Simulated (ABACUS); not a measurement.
# LiBr (Fm-3m) in ABACUS: a series of runs, part 2 of 2

ABACUS 3.10.1. Earlier steps stand in the parts before.

**3. Relaxation of cell and atoms, PBE**

run_abacus.py reads:

```python
"""Relaxation by an ASE optimiser with ABACUS as a small file-based calculator."""
import re
import subprocess
import spglib
from ase import Atoms
import numpy as np
from ase.calculators.calculator import Calculator, all_changes
from ase.filters import FrechetCellFilter
from ase.io import read
from ase.optimize import BFGSLineSearch
from ase.stress import full_3x3_to_voigt_6_stress
from ase.units import Bohr, GPa

atoms = read("LiBr.cif")
cell, frac, numbers = spglib.standardize_cell((atoms.cell[:], atoms.get_scaled_positions(), atoms.numbers), to_primitive=True, symprec=1e-4)
atoms = Atoms(numbers=numbers, cell=cell, scaled_positions=frac, pbc=True)  # the primitive cell
atoms = atoms[(-atoms.numbers).argsort(kind="stable")]  # ABACUS lists atoms element by element
pseudo = {'Br': 'Br.upf', 'Li': 'Li.upf'}
orbital = {'Br': 'Br_confined-atom_7au_2s2p1d.orb', 'Li': 'Li_confined-atom_8au_3s1p.orb'}
magmoms = None
kmesh = [7, 7, 7]
params = {
    'suffix': 'LiBr',
    'calculation': 'scf',
    'basis_type': 'lcao',
    'pseudo_dir': './',
    'orbital_dir': './',
    'symmetry': 1,
    'dft_functional': 'pbe',
    'ecutwfc': 100,
    'pseudo_rcut': 10,
    'nspin': 1,
    'nbands': 9,
    'ks_solver': 'genelpa',
    'smearing_method': 'fd',
    'smearing_sigma': 0.00367493,
    'scf_thr': 1e-07,
    'scf_nmax': 100,
    'mixing_type': 'broyden',
    'mixing_beta': 0.7,
    'cal_force': 1,
    'cal_stress': 1,
    'out_mul': 1,
}

def write_input(atoms):
    symbols = atoms.get_chemical_symbols()
    elements = list(dict.fromkeys(symbols))
    lines = ["ATOMIC_SPECIES"] + [f"{e} {atoms.get_masses()[symbols.index(e)]:.4f} {pseudo[e]}" for e in elements]
    if orbital:
        lines += ["", "NUMERICAL_ORBITAL"] + [orbital[e] for e in elements]
    lines += ["", "LATTICE_CONSTANT", f"{1 / Bohr:.10f}", "", "LATTICE_VECTORS"]
    lines += [" ".join(f"{x:.10f}" for x in v) for v in atoms.cell]
    lines += ["", "ATOMIC_POSITIONS", "Direct"]
    for e in elements:
        lines += ["", e, "0.0", str(symbols.count(e))]
        for i, p in enumerate(atoms.get_scaled_positions(wrap=False)):
            if symbols[i] == e:
                mag = "" if magmoms is None else " mag " + " ".join(str(x) for x in (magmoms[i] if isinstance(magmoms[i], list) else [magmoms[i]]))
                lines.append(" ".join(f"{x:.10f}" for x in p) + " 1 1 1" + mag)
    open("STRU", "w").write("\n".join(lines) + "\n")
    open("KPT", "w").write("K_POINTS\n0\nGamma\n%d %d %d 0 0 0\n" % tuple(kmesh))
    open("INPUT", "w").write("INPUT_PARAMETERS\n" + "".join(f"{k:<20s}{v}\n" for k, v in params.items()))

class Abacus(Calculator):
    implemented_properties = ["energy", "free_energy", "forces", "stress"]

    def calculate(self, atoms=None, properties=("energy",), system_changes=all_changes):
        super().calculate(atoms, properties, system_changes)
        write_input(self.atoms)
        subprocess.run(['mpirun', '-np', '4', 'abacus'], check=True)
        log = open("OUT.LiBr/running_scf.log").read()
        if "charge density convergence is achieved" not in log:
            raise RuntimeError("SCF not converged")
        rows = lambda title, n: np.array([l.split()[-3:] for l in log.split(title)[-1].split("\n")[2:2 + n]], float)
        energy = float(re.findall(r"FINAL_ETOT_IS (\S+)", log)[-1])
        stress = -rows("TOTAL-STRESS", 3) / 10 * GPa  # ABACUS prints kbar, compression positive
        self.results = dict(energy=energy, free_energy=energy, forces=rows("TOTAL-FORCE", len(self.atoms)), stress=full_3x3_to_voigt_6_stress(stress))

atoms.calc = Abacus()
opt = BFGSLineSearch(FrechetCellFilter(atoms), logfile="opt.log", trajectory="relax.traj")
print("optimiser converged:", opt.run(fmax=0.03, steps=60))
```

LiBr.cif reads:

```cif
data_LiBr
_cell_length_a 5.50130000
_cell_length_b 5.50130000
_cell_length_c 5.50130000
_cell_angle_alpha 90.00000000
_cell_angle_beta 90.00000000
_cell_angle_gamma 90.00000000
_space_group_name_H-M_alt 'Fm-3m'
_space_group_name_Hall '-F 4 2 3'
_space_group_IT_number 225
loop_
_space_group_symop_operation_xyz
'x,y,z'
'-x,-y,-z'
'-y,x,z'
'y,-x,-z'
'-x,-y,z'
'x,y,-z'
'y,-x,z'
'-y,x,-z'
'x,-y,-z'
'-x,y,z'
'-y,-x,-z'
'y,x,z'
'-x,y,-z'
'x,-y,z'
'y,x,-z'
'-y,-x,z'
'z,x,y'
'-z,-x,-y'
'z,-y,x'
'-z,y,-x'
'z,-x,-y'
'-z,x,y'
'z,y,-x'
'-z,-y,x'
'-z,x,-y'
'z,-x,y'
'-z,-y,-x'
'z,y,x'
'-z,-x,y'
'z,x,-y'
'-z,y,x'
'z,-y,-x'
'y,z,x'
'-y,-z,-x'
'x,z,-y'
'-x,-z,y'
'-y,z,-x'
'y,-z,x'
'-x,z,y'
'x,-z,-y'
'-y,-z,x'
'y,z,-x'
'-x,-z,-y'
'x,z,y'
'y,-z,-x'
'-y,z,x'
'x,-z,y'
'-x,z,-y'
'x,y+1/2,z+1/2'
'-x,-y+1/2,-z+1/2'
'-y,x+1/2,z+1/2'
[... 62 lines left out ...]
'-z+1/2,-x,-y+1/2'
'z+1/2,-y,x+1/2'
'-z+1/2,y,-x+1/2'
'z+1/2,-x,-y+1/2'
'-z+1/2,x,y+1/2'
'z+1/2,y,-x+1/2'
'-z+1/2,-y,x+1/2'
'-z+1/2,x,-y+1/2'
'z+1/2,-x,y+1/2'
'-z+1/2,-y,-x+1/2'
'z+1/2,y,x+1/2'
'-z+1/2,-x,y+1/2'
'z+1/2,x,-y+1/2'
'-z+1/2,y,x+1/2'
'z+1/2,-y,-x+1/2'
'y+1/2,z,x+1/2'
'-y+1/2,-z,-x+1/2'
'x+1/2,z,-y+1/2'
'-x+1/2,-z,y+1/2'
'-y+1/2,z,-x+1/2'
'y+1/2,-z,x+1/2'
'-x+1/2,z,y+1/2'
'x+1/2,-z,-y+1/2'
'-y+1/2,-z,x+1/2'
'y+1/2,z,-x+1/2'
'-x+1/2,-z,-y+1/2'
'x+1/2,z,y+1/2'
'y+1/2,-z,-x+1/2'
'-y+1/2,z,x+1/2'
'x+1/2,-z,y+1/2'
'-x+1/2,z,-y+1/2'
'x+1/2,y+1/2,z'
'-x+1/2,-y+1/2,-z'
'-y+1/2,x+1/2,z'
'y+1/2,-x+1/2,-z'
'-x+1/2,-y+1/2,z'
'x+1/2,y+1/2,-z'
'y+1/2,-x+1/2,z'
'-y+1/2,x+1/2,-z'
'x+1/2,-y+1/2,-z'
'-x+1/2,y+1/2,z'
'-y+1/2,-x+1/2,-z'
'y+1/2,x+1/2,z'
'-x+1/2,y+1/2,-z'
'x+1/2,-y+1/2,z'
'y+1/2,x+1/2,-z'
'-y+1/2,-x+1/2,z'
'z+1/2,x+1/2,y'
'-z+1/2,-x+1/2,-y'
'z+1/2,-y+1/2,x'
'-z+1/2,y+1/2,-x'
'z+1/2,-x+1/2,-y'
'-z+1/2,x+1/2,y'
'z+1/2,y+1/2,-x'
'-z+1/2,-y+1/2,x'
'-z+1/2,x+1/2,-y'
'z+1/2,-x+1/2,y'
'-z+1/2,-y+1/2,-x'
'z+1/2,y+1/2,x'
'-z+1/2,-x+1/2,y'
'z+1/2,x+1/2,-y'
'-z+1/2,y+1/2,x'
'z+1/2,-y+1/2,-x'
'y+1/2,z+1/2,x'
'-y+1/2,-z+1/2,-x'
'x+1/2,z+1/2,-y'
'-x+1/2,-z+1/2,y'
'-y+1/2,z+1/2,-x'
'y+1/2,-z+1/2,x'
'-x+1/2,z+1/2,y'
'x+1/2,-z+1/2,-y'
'-y+1/2,-z+1/2,x'
'y+1/2,z+1/2,-x'
'-x+1/2,-z+1/2,-y'
'x+1/2,z+1/2,y'
'y+1/2,-z+1/2,-x'
'-y+1/2,z+1/2,x'
'x+1/2,-z+1/2,y'
'-x+1/2,z+1/2,-y'
loop_
_atom_site_label
_atom_site_type_symbol
_atom_site_symmetry_multiplicity
_atom_site_Wyckoff_symbol
_atom_site_fract_x
_atom_site_fract_y
_atom_site_fract_z
_atom_site_occupancy
Br1 Br 4 b 0.5000000000 0.0000000000 0.0000000000 1
Li1 Li 4 a 0.0000000000 0.0000000000 0.0000000000 1
```

Potentials or basis: PseudoDojo NC SR 0.4.1 PBE standard, DZP LCAO (the cutoffs set its grid).

Launch:

```bash
$ OMP_NUM_THREADS=1 python run_abacus.py > log
```

It took 7.1 s on 4 MPI ranks of Intel Xeon Platinum 8488C (Sapphire Rapids), shared host; peak memory 0.4 GiB.

Results (log left out):

```
Free energy                            : -627.1890 eV
Relaxed volume                         : 21.18 Å³/atom
Relaxed cell                           : a = 3.913 Å, b = 3.913 Å, c = 3.913 Å, α = 60.00°, β = 60.00°, γ = 60.00°
Space group after relaxing (to 0.05 Å) : Fm-3m (No. 225)
Energy gained by relaxing              : 0.5 meV/atom
Ionic steps                            : 2
Pressure after relaxing                : 0.0 GPa
Band gap on the k mesh                 : 5.03 eV, direct
Mulliken charges                       : Br -0.58; Li +0.58 e
```

The path:
```
step  energy change (eV)  largest force (eV/Å)  pressure (GPa)  volume (Å³)
   1              0.0000                0.0000            0.45        41.62
   2             -0.0010                0.0000           -0.02        42.35
```

Final structure:
```
Br Li
1.0
     0.00000    2.76667    2.76667
     2.76667    0.00000    2.76667
     2.76667    2.76667    0.00000
Br Li
1 1
Direct
  0.50000 0.50000 0.50000
  0.00000 0.00000 0.00000
```

Levels at points of the mesh, in eV from the valence-band top:
```csv
k point,band 1,band 2,band 3,band 4,band 5,band 6,band 7,band 8,band 9
"(0.00, 0.00, 0.00)",-44.49,-13.38,0.00,0.00,0.00,5.03,12.27,12.27,12.27
```

Caveat: the atomic orbitals were generated for these runs and aren't a published set; Mulliken charges move with the basis; the basis of atomic orbitals isn't converged, which shifts pressures, moduli and gaps. PBE usually gives volumes a little too large and moduli too small.
